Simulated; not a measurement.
Co: what a missing neighbour costs

Method: DFT PBE, scalar-relativistic, plane waves, PAW.

Cutoff 420 eV, Γ-centred meshes of like density (1×1×29 for the 1-atom cell), Gaussian smearing of 0.05 eV, energies at zero smearing and 0 K, each start's symmetry kept, collinear spin.

Bulk Co (P6_3/mmc) has 12 nearest neighbours at 2.48 Å and a cohesive energy of 5.02 eV against the spin-polarised free atom. These structures stand in vacuum and were relaxed; neighbours count within 1.1 bulk bonds.

| start | atoms × neighbours | mean bond (Å) | energy over bulk (eV/atom) |
| --- | --- | --- | --- |
| linear chain | 1×2 | 2.23 | 3.14 |
| dimerised chain | 2×2 | 2.18 | 3.20 |
| ladder chain | 4×3 | 2.22 | 2.37 |
| zigzag chain | 2×4 | 2.28 | 2.32 |
| strip chain | 2×4 | 2.29 | 2.31 |

Question: Compare two estimates without free parameters: bonds of fixed strength, and a band energy that grows as the square root of coordination.

Answer: With fixed bonds an atom with z neighbours loses E_coh(1 − z/12); in the second-moment picture the band narrows as √z and it loses E_coh(1 − √(z/12)). Averaged over the atoms, in eV:
```
          start fixed bonds square root computed
   linear chain         4.19         2.97      3.14
dimerised chain         4.19         2.97      3.20
   ladder chain         3.77         2.51      2.37
   zigzag chain         3.35         2.12      2.32
    strip chain         3.35         2.12      2.31
```

The rms misses are 1.11 and 0.18 eV. Fixed bonds overshoot every row: the bonds that remain grow stronger when neighbours are missing, which the square root captures in part, and the bonds shorten by up to 12 %. What is left over reflects bond lengths, electronic shells, hybridisation and moments, which neither estimate holds.

Each run keeps its start's symmetry and one magnetic start, so lower states can exist. Rows stand on unlike meshes and boxes, so starts that end alike can differ by a few hundredths of an eV per atom.

Timing: 7 timed runs behind this took 16 s to 1.9 min of wall time each (median 45 s), on 1 to 2 threads of Arm Neoverse V2 (where recorded). Launch command of the longest: `dft run input.yaml --threads 2 --pin off --max-ram 5120MiB --backend cpu --events-out ev --progress --plain --runs-dir out`. Some hosts were shared with other jobs. The program was a development build.
